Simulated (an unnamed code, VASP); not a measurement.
## RbMnF3 in two plane-wave programs

One calculation is typed for both programs; each brings its own data sets. How far apart do they land? The cell is taken from a series of runs on this material, whose earlier steps may have relaxed, scaled, displaced or heated it; both programs get it as it stands.

Main program and level: unnamed code; plane waves, with VASP 6.6.1 beside it; r2SCAN.

## (1) The structure

The structure is cubic, space group Pm-3m (No. 221). Conventional cell: a = 4.232 Å, b = 4.232 Å, c = 4.232 Å, α = 90.00°, β = 90.00°, γ = 90.00°. Nearest to Rb lie 12 F at 2.99 Å. Nearest to Mn lie 6 F at 2.12 Å. Nearest to F lie 2 Mn at 2.12 Å and 4 Rb at 2.99 Å. Farther neighbours and most contacts between anions are not listed.

## (2) the unnamed code: relaxation of cell and atoms, r2SCAN

The unnamed code runs on its default PAW (the set named soft_2) files.

The relaxed volume is the usual yardstick between codes: in a stiff, nearly cubic crystal its relative difference is about their pressure difference at one cell divided by the bulk modulus.

Input file input.yaml:

```yaml
crystal:
  lattice:
    - [4.23247214, 0.0, 4.23247214]
    - [0.0, 4.23247214, 4.23247214]
    - [0.0, 0.0, 8.46494428]
  atoms:
    - { symbol: Rb, position: [0.0, 0.0, 0.0] }
    - { symbol: Mn, position: [0.5, 0.5, 0.75], spin: 4.0 }
    - { symbol: F, position: [0.5, 0.0, 0.0] }
    - { symbol: F, position: [0.5, 0.5, 0.5] }
    - { symbol: F, position: [0.0, 0.5, 0.0] }
    - { symbol: Rb, position: [0.0, 0.0, 0.5] }
    - { symbol: Mn, position: [0.5, 0.5, 0.25], spin: -4.0 }
    - { symbol: F, position: [0.5, 0.0, 0.5] }
    - { symbol: F, position: [0.5, 0.5, 0.0] }
    - { symbol: F, position: [0.0, 0.5, 0.5] }
kpoints:
  mp_grid: { grid: [6, 6, 6] }
hamiltonian:
  xc: r2scan
scf:
  occupations: { method: gaussian, width: 0.02 }
output:
  forces: true
  stress: true
  eigenvalues: true
  populations: true
magnetization:
  spin_polarized: true
relax:
  adjacent_minimum: "off"
  f_tol: 0.005
  max_steps: 60
  cell: { stress_tol: 0.03 }
```

On the command line:

```
dft run input.yaml --threads 4 --pin off --max-ram 16384MiB --backend cpu --events-out ev --progress --plain --runs-dir out
```

Numbers of over 12 decimals in the logs are rounded to 6 here.

The log of the run:

```text
Engine: dft, aarch64-unknown-linux-gnu
Pseudopotentials: kind: paw
Pseudopotential: Rb, paw, valence charge 9, recommended cutoff 500 eV (meta_gga), Rb.paw
Pseudopotential: Mn, paw, valence charge 15, recommended cutoff 500 eV (meta_gga), Mn.paw
Pseudopotential: F, paw, valence charge 7, recommended cutoff 500 eV (meta_gga), F.paw
Functional definition: r2SCAN
  parameter k0 = 0.174
  parameter k1 = 0.065
  parameter a1 = 4.9479
  exchange = r2scan_x(k0 = k0, k1 = k1, a1 = a1)
  correlation = r2scan_c
Crystal: 10 atoms, lattice volume = 151.639 Å³
Basis set: ecut = 500 eV, 3839 PW (Γ), exchange–correlation on 180×180×256 points (64 copies of the dense FFT grid, shifted against one another)
Bands: 59, of which v1, the nominal top of the filled ones, is band 45 counted from 1 (44 counted from 0)
Symmetry: 48 space group operations
Space group: Fm-3m (ITA 225), of the structure as read, at distance tolerance 5.3e-5 Å
Magnetic group: BNS 225.121 (UNI 1623), of the structure as read, at distance tolerance 5.3e-5 Å
k-points: 16 of 216
Non-local potential: Rb, projectors of the file, l = 0: 3, l = 1: 2, l = 2: 2
Non-local potential: Mn, projectors of the file, l = 0: 3, l = 1: 2, l = 2: 3, l = 3: 1
Non-local potential: F, projectors of the file, l = 0: 2, l = 1: 2, l = 2: 1
PAW form: soft (Blöchl's): semilocal exchange-correlation on the pseudo side does not see the compensation charge
PAW frozen core: Rb, regenerated for the run's functional (the file was generated under x = pbe(κ = 0.804, μ = 0.219515), c = pbe(β = 0.066725))
PAW frozen core: Mn, regenerated for the run's functional (the file was generated under x = pbe(κ = 0.804, μ = 0.219515), c = pbe(β = 0.066725))
PAW frozen core: F, regenerated for the run's functional (the file was generated under x = pbe(κ = 0.804, μ = 0.219515), c = pbe(β = 0.066725))
PAW one-centre angular grid: Rb, 302 points (default); XC on 160 Gauss nodes
PAW one-centre angular grid: Mn, 590 points (default); XC on 160 Gauss nodes
PAW one-centre angular grid: F, 302 points (default); XC on 160 Gauss nodes
Initial density: superposition of atomic densities (chi_scale 0.1, normalization cell, long waves kept (reshape's long-wave potential 0.00 eV rms))
Starting moments: Σ|m| = 8 μB on 2 of 10 sites
Starting magnetic order: antiferromagnet; a translation exchanges its spin sublattices: spin-degenerate at every k-point
Initial wavefunctions: pseudopotential atomic-orbital guess
Functional: x = r2scan, c = r2scan; τ floored in thin density (d = 2e-4 eV/Å³)
SCF iter   1: F=—  HF=-19249.040575 eV  |F-HF|=—  |Δ(HF+E_count)|=         —  Δρ=1.29e-1 (↑1.29e-1 ↓1.29e-1)  dr2=8.00e1  dr2_τ=2.41e-1  dr2_m=1.82e0  M=0.000 μB ∫|m|=8.235 μB  β_m=0.30  ethr=3.10e-3  ⟨swp⟩=6.8  Hψ=3767  notcnv=0  defer=9
Mixer restart at iter 1: flushing history
preconditioner: auto → Resta (q_TF=auto, 2.501 Å⁻¹)  ε∞=4.7  [insulator: Δε(μ)=1.311 eV  Ē_g=13.123 eV  σ=0.020 eV  W_gap=1.00  n_scr=50 (ndim 8)  ℏωp=25.2 eV  f_vac=0.003  D(μ)=0.00/eV (n_scr^D=0)  ε∞_Penn≈4.7]
spin=Collinear: Resta preconditioning applied to the charge; magnetization (m = ρ↑ − ρ↓) channel mixes plain (no charge-response kernel on spin).
SCF iter   2: F=—  HF=-19236.249444 eV  |F-HF|=—  |Δ(HF+E_count)|=    1.28e1  Δρ=4.98e-2 (↑4.98e-2 ↓4.98e-2)  dr2=8.25e0  dr2_τ=2.19e-1  dr2_m=1.84e0  M=0.000 μB ∫|m|=9.243 μB  β_m=0.30  ethr=3.10e-3  ⟨swp⟩=4.0  Hψ=2137  notcnv=0  defer=139  κ⁻¹=1.0e0(r=1)
SCF iter   3: F=—  HF=-19235.062505 eV  |F-HF|=—  |Δ(HF+E_count)|=    1.19e0  Δρ=2.66e-2 (↑2.66e-2 ↓2.66e-2)  dr2=1.84e0  dr2_τ=2.81e-2  dr2_m=6.56e-1  M=0.000 μB ∫|m|=9.441 μB  β_m=0.30  ethr=3.10e-3  ⟨swp⟩=3.0  Hψ=1968  notcnv=0  defer=135  κ⁻¹=1.8e-2(r=2)
SCF iter   4: F=—  HF=-19235.066585 eV  |F-HF|=—  |Δ(HF+E_count)|=   4.08e-3  Δρ=1.03e-2 (↑1.03e-2 ↓1.03e-2)  dr2=3.26e-1  dr2_τ=6.69e-3  dr2_m=4.43e-2  M=0.000 μB ∫|m|=9.558 μB  β_m=0.30  ethr=2.05e-3  ⟨swp⟩=3.2  Hψ=1980  notcnv=0  defer=130  κ⁻¹=4.2e-3(r=3)
SCF iter   5: F=—  HF=-19235.143585 eV  |F-HF|=—  |Δ(HF+E_count)|=   7.70e-2  Δρ=4.47e-3 (↑4.47e-3 ↓4.47e-3)  dr2=7.49e-2  dr2_τ=1.32e-3  dr2_m=1.19e-3  M=0.000 μB ∫|m|=9.600 μB  β_m=0.30  ethr=3.62e-4  ⟨swp⟩=3.0  Hψ=1737  notcnv=0  defer=133  κ⁻¹=2.5e-4(r=4)
SCF iter   6: F=—  HF=-19235.181079 eV  |F-HF|=—  |Δ(HF+E_count)|=         —  Δρ=1.86e-3 (↑1.86e-3 ↓1.86e-3)  dr2=1.43e-2  dr2_τ=3.21e-4  dr2_m=1.33e-4  M=0.000 μB ∫|m|=9.615 μB  β_m=0.30  ethr=8.32e-5  ⟨swp⟩=3.0  Hψ=1510  notcnv=0  defer=133
Mixer restart at iter 6: flushing history
SCF iter   7: F=—  HF=-19235.180152 eV  |F-HF|=—  |Δ(HF+E_count)|=   9.28e-4  Δρ=1.32e-3 (↑1.32e-3 ↓1.32e-3)  dr2=8.64e-3  dr2_τ=1.49e-4  dr2_m=7.53e-5  M=0.000 μB ∫|m|=9.616 μB  β_m=0.30  ethr=1.59e-5  ⟨swp⟩=2.0  Hψ=1062  notcnv=0  defer=133  κ⁻¹=1.0e0(r=1)
[...]
SCF iter   6: F=—  HF=-19235.182251 eV  |F-HF|=—  |Δ(HF+E_count)|=   1.59e-8  Δρ=5.56e-7 (↑5.56e-7 ↓5.56e-7)  dr2=7.82e-10  dr2_τ=2.57e-11  dr2_m=2.48e-10  M=0.000 μB ∫|m|=9.611 μB  β_m=0.30  ethr=2.48e-12  ⟨swp⟩=2.1  Hψ=1632  notcnv=0  κ⁻¹=1.0e-4(r=5)
SCF iter   7: F=—  HF=-19235.182251 eV  |F-HF|=—  |Δ(HF+E_count)|=   3.07e-9  Δρ=1.84e-7 (↑1.84e-7 ↓1.84e-7)  dr2=8.70e-11  dr2_τ=2.85e-12  dr2_m=4.60e-12  M=0.000 μB ∫|m|=9.611 μB  β_m=0.30  ethr=1.00e-12  ⟨swp⟩=2.0  Hψ=1632  notcnv=0  κ⁻¹=1.2e-5(r=6)
SCF iter   8: F=—  HF=-19235.182251 eV  |F-HF|=—  |Δ(HF+E_count)|=  2.04e-10  Δρ=1.39e-7 (↑1.39e-7 ↓1.39e-7)  dr2=5.17e-11  dr2_τ=1.12e-12  dr2_m=3.40e-12  M=0.000 μB ∫|m|=9.611 μB  β_m=0.30  ethr=1.00e-12  ⟨swp⟩=1.0  Hψ=944  notcnv=0  κ⁻¹=1.1e-5(r=7)
SCF iter   9: F=—  HF=-19235.182251 eV  |F-HF|=—  |Δ(HF+E_count)|=  2.76e-10  Δρ=2.27e-8 (↑2.27e-8 ↓2.27e-8)  dr2=2.06e-12  dr2_τ=5.06e-14  dr2_m=2.59e-13  M=0.000 μB ∫|m|=9.611 μB  β_m=0.30  ethr=1.00e-12  ⟨swp⟩=2.0  Hψ=1024  notcnv=0  κ⁻¹=2.8e-6(r=8)
SCF iter  10: F=-19235.182251 eV  HF=-19235.182251 eV  |F-HF|=0.00e0  |Δ(HF+E_count)|=    0.00e0  Δρ=1.51e-8 (↑1.51e-8 ↓1.51e-8)  dr2=9.15e-13  dr2_τ=2.46e-14  dr2_m=4.83e-14  M=0.000 μB ∫|m|=9.611 μB  ethr=1.00e-12  ⟨swp⟩=2.2  Hψ=2718  notcnv=0
SCF 4 converged in 10 iterations: F = -19235.182251 eV  dr2 = 9.15e-13
relax step   4: F+E_penalty+E_count = -19235.18225122 eV  Δ(F+E_penalty+E_count) = +6.666e-4 eV  max|allowed force component| = 3.287e-28 eV/Å  Δτ_max = 0.0000 Å  P = +0.003 GPa  Ω = 150.842 Å³  stress off target by 3.45e-3 GPa  SCF on the basis re-selected at this cell (its energy is not comparable with the rows above)  (10 SCF iters)
basis re-selected at this cell: Δ(F+E_penalty+E_count) = +6.666e-4 eV, ΔP = +0.002 GPa vs the last step (what re-selecting the basis moved, of the pressure what is left beyond the Pulay correction that the steps carried, after the strain that the cell walked since its last selection, with what the two solves' SCF thresholds leave and, on support functions, any second-order correction that the steps lacked; it is no m [...]
SCF converged after 10 iterations
Stability not checked: this state was not tested for a lower state beside it, because the mixer in use, unlike msr1, does not test its closes by its own steps (another_mixer; see scf.mixing.algorithm and scf.lower_state_search)
Magnetization: 0.0000 μB (45.0000 up, 45.0000 down)
Absolute magnetization: 9.6147 μB (∫|ρ↑−ρ↓|, with the PAW one-centre terms)
Spin contamination: 4.9460 ħ² per cell (⟨S²⟩ above its minimum at these occupations)
Per-site moments (μB) at R_I (Å): [(-2.498279829833593e-16, 1.232367), (4.215801, 0.871415), (-3.538348392332047e-17, 0.871415), (3.8209690166693365e-16, 0.871415), (-5.9854043048062e-17, 0.871415), (2.4982798298335966e-16, 1.232367), (-4.215801, 0.871415), (3.53834839233204e-17, 0.871415), (1.6643501997576692e-16, 0.871415), (5.985404304806174e-17, 0.871415)]
Free energy (F): -19235.182251 eV
Harris-Foulkes:  -19235.182251 eV  (|F-HF|=0.00e0)
Internal energy: -19235.182251 eV  (E = F + TS)
E sigma→0 (E₀):  -19235.182251 eV
Fermi energy:    8.191459 eV
--- Per-component energies (eV) ---
  E_band       = -1027.976874
  E_kinetic    = 2236.136759
  E_local      = -9899.584235  (includes V_loc(G=0)·N_el)
  E_nonlocal   = 1300.945727
  E_hartree    = 3858.215626
  E_xc         = -940.712296
  E_vxc        = -1316.156155  (∫ρ·V_xc dr)
  E_paw        = -9130.575328  (= ΣΔE_a)
  E_vpaw       = -1155.141131  (= ΣTr[D̂ρ^β])
  E_aug_tail   = 0.006024  (compensation charges beyond the density's cutoff)
  E_vtau       = 89.384919  (kinetic-family band-sum trace: ∫τ·v_τ [+ j·A + Jᵃ·Aᵃ] dr)
  E_ewald      = -6658.566236
  E_core_change = -1.048290  (= ΣΔE_core)
  E_smearing   = -0.000000  (= −TS)
  E_closure    = 0.000000  (closes the sum)
  Σ components = -19235.182251   (vs F -19235.182251, Δ=0.00e0)
--- Forces (eV/Å), atoms counted from 1 ---
  atom   1  Rb     0.00000000    -0.00000000     0.00000000
  atom   2  Mn    -0.00000000    -0.00000000     0.00000000
  atom   3  F     -0.00000000     0.00000000     0.00000000
  atom   4  F      0.00000000     0.00000000     0.00000000
  atom   5  F      0.00000000    -0.00000000     0.00000000
  atom   6  Rb    -0.00000000     0.00000000    -0.00000000
  atom   7  Mn     0.00000000     0.00000000     0.00000000
  atom   8  F      0.00000000    -0.00000000     0.00000000
  atom   9  F      0.00000000     0.00000000    -0.00000000
  atom  10  F     -0.00000000     0.00000000    -0.00000000
  max |Σ_I F_I| component: 6.56e-28 eV/Å
--- Stress (GPa, compression-positive) ---
        0.003449       0.000000      -0.000000
        0.000000       0.003449      -0.000000
       -0.000000      -0.000000       0.003449
  P = ⅓ Tr σ = 0.0034 GPa (0.034 kbar)
--- Band table (eV; the first three rows and the last of 32) ---
  k-point 0 ↑: bands = [... 41 lower, 5.0644, 5.0644, 6.2225, 6.2225, 10.0521, 10.7206, 10.7206, 10.7206, ... 10 higher]
  k-point 1 ↑: bands = [... 41 lower, 5.0879, 5.0879, 6.2493, 6.2493, 10.4019, 10.7159, 10.7225, 10.7225, ... 10 higher]
  k-point 2 ↑: bands = [... 41 lower, 5.1303, 5.1303, 6.3034, 6.3034, 10.7210, 10.7254, 10.7254, 11.2769, ... 10 higher]
  k-point 15 ↓: bands = [... 41 lower, 5.1743, 5.2064, 6.0959, 6.2746, 10.7539, 10.7652, 10.7768, 11.3050, ... 10 higher]
--- Relaxed structure (3 steps of the walk, 3 accepted, 1 SCFs on fresh bases) ---
  F+E_penalty+E_count = -19235.18225122 eV   max|allowed force component| = 3.287e-28 eV/Å   (the final SCF, on the basis selected at the relaxed cell)
  cell:  # Å, volume = 150.8425 Å³
    - [4.225044, 0, 4.225044]
    - [0, 4.225044, 4.225044]
    - [0, 0.0, 8.450088]
  atoms:
    - { symbol: Rb, position: [0, 0, 0] }
    - { symbol: Mn, position: [0.500000, 0.500000, 0.750000] }
    - { symbol: F, position: [0.500000, 0, 0.0] }
    - { symbol: F, position: [0.500000, 0.500000, 0.500000] }
    - { symbol: F, position: [0, 0.500000, 0.0] }
    - { symbol: Rb, position: [0, 0, 0.5] }
    - { symbol: Mn, position: [0.500000, 0.500000, 0.250000] }
    - { symbol: F, position: [0.500000, 0, 0.5] }
    - { symbol: F, position: [0.500000, 0.500000, 0.0] }
    - { symbol: F, position: [0, 0.500000, 0.5] }
--- Löwdin populations: 10 sites ---
  site symbol       q [e]    m [muB]
     0     Rb      8.1545    -0.0000
     1     Mn     13.5766     4.7087
     2      F      7.7042     0.0000
     3      F      7.7042     0.0000
     4      F      7.7042     0.0000
     5     Rb      8.1545    -0.0000
     6     Mn     13.5766    -4.7087
     7      F      7.7042     0.0000
     8      F      7.7042     0.0000
     9      F      7.7042     0.0000
  spilling = 0.003474 (of n_electrons = 90.000000)
```

The job ended after 36 s (4 threads of Arm Neoverse V2, shared host; peak memory 1.3 GiB).

The column dr2 measures how far the density is from self-consistency, as an energy; F and HF (Harris–Foulkes) agree once it is small.

(Continued in part 2 of 2.)

[Lines on the potential files, build, host, timing and source positions are cut from VASP's logs without a mark.]

[Logs are printed without paths, hosts, clocks, repeated set-up lines and the standing remarks that a program may print on its own settings, such as how far it seeks lower states.]

[Hosts, paths, dates, database ids (printed as entryN), source tags and the programs' standing remarks are cut or masked in the printed files.]

[VASP runs that did not converge can be left out without a line of their own.]
